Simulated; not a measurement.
# ZnCdSeS (P3m1) from LDA to hybrids

All numbers come from an electronic-structure code. Non-magnetic throughout; all numbers are computed.

Structure: ZnCdSeS (P3m1) from a database structure, at its r2SCAN minimum. Space group P3m1 (No. 156), trigonal; conventional cell a = 4.043 Å, c = 6.773 Å, 23.97 Å³ an atom. Zn is surrounded by 3 S at 2.43 Å and 1 Se at 2.45 Å; Cd is surrounded by 1 S at 2.53 Å and 3 Se at 2.59 Å; Se is surrounded by 1 Zn at 2.45 Å and 3 Cd at 2.59 Å; S is surrounded by 3 Zn at 2.43 Å and 1 Cd at 2.53 Å.

```cif
data_structure
_symmetry_space_group_name_H-M 'P3m1'
_symmetry_Int_Tables_number 156
_cell_length_a 4.0429
_cell_length_b 4.0429
_cell_length_c 6.7730
_cell_angle_alpha 90.000
_cell_angle_beta 90.000
_cell_angle_gamma 120.000
_cell_volume 95.88
loop_
_atom_site_label
_atom_site_type_symbol
_atom_site_symmetry_multiplicity
_atom_site_Wyckoff_symbol
_atom_site_fract_x
_atom_site_fract_y
_atom_site_fract_z
_atom_site_occupancy
Zn1 Zn 1 b 0.33333 0.66667 0.99046 1
Cd1 Cd 1 a 0.00000 0.00000 0.51828 1
Se1 Se 1 b 0.33333 0.66667 0.35146 1
S1 S 1 a 0.00000 0.00000 0.89180 1
```

Relaxed lattice by functional, symmetry kept:
```csv
functional,k mesh,a (Å),c (Å),volume (Å³/atom)
PBE,6×6×4,4.090,6.827,24.73
r2SCAN,6×6×4,4.043,6.773,23.97
PBEsol,6×6×4,4.012,6.719,23.42
```

On this one geometry the levels give:
```csv
level,k mesh,gap (eV),kind,edges,least direct gap (eV),rough cost
LDA,12×12×4,0.42,direct,Γ,0.42,28 core-seconds
PBE,12×12×4,0.66,direct,Γ,0.66,30 core-seconds
PBE+SOC,12×12×4,0.55,direct,Γ,0.55,2.4 core-minutes
r2SCAN,12×12×4,1.15,direct,Γ,1.15,60 core-seconds
HSE06,6×6×4,1.66,direct,Γ,1.66,7 core-minutes
PBE0,6×6×4,2.29,direct,Γ,2.29,7 core-minutes
```
PBE, PBE+SOC: smearing of 0.02 eV; the others have fixed occupations.
Wave cutoffs: 420 eV, 500 eV (r2SCAN).
Costs come from shared machines and give only the order; PBE's includes the band path. The runs had 2 threads of Arm Neoverse V1, with other jobs on the host.

HSE06 gives a direct gap of 1.66 eV at Γ. Spin-orbit coupling changes the PBE gap by -0.12 eV, to 0.55 eV.

r2SCAN covers 49 % of the step from PBE to HSE06, while HSE06 needs about 7 times r2SCAN's cost (on a coarser mesh). Spin-orbit coupling moves the least or the direct gap by up to 0.12 eV, so it has to be included where a tenth of an eV counts. Among these functionals the gap stays direct.

PBE (ground state on 6×6×4): ε∞: 6.8 along x and y, 7.0 along z. Born charges, averaged over directions: Zn +2.12, Cd +2.11, Se -2.00, S -2.23 e. The program warns that the response isn't settled on this k mesh.

On the PBEsol cell (a = 4.012 Å, c = 6.719 Å), with PBEsol: All optical modes at Γ are real, from 45 to 277 cm⁻¹ without the longitudinal term; this says nothing of other wave vectors. With the long-range field the highest mode reaches 299 cm⁻¹. By the program's warning the force constants, and with them frequencies and ε⁰, aren't converged on this mesh. The electronic dielectric tensor ε∞ is 7.06 along x and y, 7.17 along z. With the ions relaxed, ε⁰ is 10.5 along x and y, 10.4 along z. Born charges, averaged over directions: Zn +2.08, Cd +2.06, Se -1.97, S -2.17 e.

Only the levels marked +SOC include spin-orbit coupling.

The meshes of the hybrids are coarse, so their gaps aren't converged to the digits shown.
